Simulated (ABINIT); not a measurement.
**GaP in ABINIT: the effect of potentials**

The system is GaP.

```
Ga P
1.0
     3.84172    0.00000    0.00000
    -1.92086    3.32703    0.00000
     0.00000    0.00000    6.33293
Ga P
2 2
Direct
  0.33333 0.66667 0.00005
  0.66667 0.33333 0.50005
  0.33333 0.66667 0.37395
  0.66667 0.33333 0.87395
```

Measurements of this composition are mostly on another form, of space group No. 216.

Alike in all runs:

| Quantity | Value |
| --- | --- |
| Program | ABINIT 10.8.3 (patched build) |
| Task | single point |
| Functional | r2SCAN |
| k mesh | 6 × 6 × 3 |
| Occupations | fermi-dirac, width 0.05 eV |
| Spin | no spin polarisation |

```tsv
potentials	cutoff	gap on the mesh (eV)	pressure (GPa)
Unnamed-code PAW PBE default generated set, frozen core	490 eV	1.73	0.0
JTH PAW PBE v2.0	653 eV	1.75	-0.2
unnamed-code NC r2SCAN	1469 eV	1.74	0.0
SG15 NC PBE v1.2	2014 eV	1.55	-1.2
PseudoDojo NC SR PBE v0.4.1 standard	1306 eV	?	?
```

**Question.** What does the run with potentials PseudoDojo NC SR PBE v0.4.1 standard give?

**Answer.** gap on the mesh 1.56 eV; pressure -0.5 GPa.

Caveats: an odd mesh through Γ misses points on the zone boundary, where band edges often lie; the PAW data sets were made with another functional, which shifts forces and pressure a little (some runs); the potentials were made for another functional, which shifts forces and pressure (some runs); the atomic spheres overlap (some runs); a meta-GGA on potentials with a model core is unreliable (some runs).

Run times: 5 timed runs behind this (r2SCAN single point; inputs of 4 atoms) took 35 s to 12 min of wall time each (median 3.6 min), on 4 MPI ranks of Arm Neoverse V1. Launch command: `mpirun --bind-to none -np 4 abinit run.abi > log 2>&1`. The hosts were shared with other jobs, which can slow a run.
